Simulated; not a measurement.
# LuTe: pressure against volume scale

All results are calculated. Periodic Kohn-Sham DFT of a crystal at fixed atoms, scaled to volume_scale times the given cell; pressure positive in compression, energy less spherical unpolarised free atoms, largest_vzz the field gradient of largest size among the nuclei.

The cell before it is scaled or strained (space group Fm-3m, No. 225):
```
LuTe
1.0
      0.0000     2.9805     2.9805
      2.9805     0.0000     2.9805
      2.9805     2.9805     0.0000
Lu Te
1 1
Direct
  0.00000 0.00000 0.00000
  0.50000 0.50000 0.50000
```

Settings of every row: method frozen-core PAW; functional PBE; relativity scalar; k mesh 10x10x10; filling fermi-dirac; smearing width 0.03 eV; wave cutoff 420 eV; paw set soft_2.

Atom start moment: 0 on all atoms.

Limits: no spin-orbit coupling on heavy atoms.

| row | volume scale | V (Å³/atom) | pressure (GPa) |
| --- | --- | --- | --- |
| 1 | 0.9405 | 24.902 | 8.468 |
| 2 | 0.97 | 25.683 | ? |
| 3 | 1 | 26.477 | 3.029 |
| 4 | 1.03 | 27.271 | 0.874 |
| 5 | 1.06 | 28.066 | -0.937 |

Question: what pressure should row 2 give?

Worked fit of pressure. Take u = (V_r/V)^(2/3) − 1 with V_r = 26.874 Å³ an atom, which is twice the finite (Eulerian) strain; such expansions in the strain, on which the Birch-Murnaghan equation of state is built, carry the rest volume and the bulk modulus. The shown rows have u = 0.05212, 0.00997, -0.00973, -0.02852. Least squares give pressure = 1.9075 + 109.014 × u + 323.61 × u² GPa; a straight line predicts inner rows, each left out in turn, worse (root mean square 0.32 against 0.007 GPa). The rows lie off it by 0.000, 0.002, -0.003, 0.001. The pressure vanishes at u = -0.0185, or V = 27.64 Å³ an atom, and there the bulk modulus at fixed shape and fractions is B = −V dP/dV = (2/3)(1 + u) dP/du = 63.5 GPa. The withheld row has u = 0.03068, so the fit gives 1.9075 + 109.014 × (0.03068) + 323.61 × (0.03068)² = 5.557 GPa.

The calculation gave 5.562 GPa. The fit lies 0.005 GPa (0.053 % of the column's range) below it; its largest miss of a shown row is 0.003 GPa.

Timing: 4 timed runs behind this (inputs of 2 atoms) needed 7.1 to 24 s of wall time each, on one thread (processor not recorded). The program was a development build.
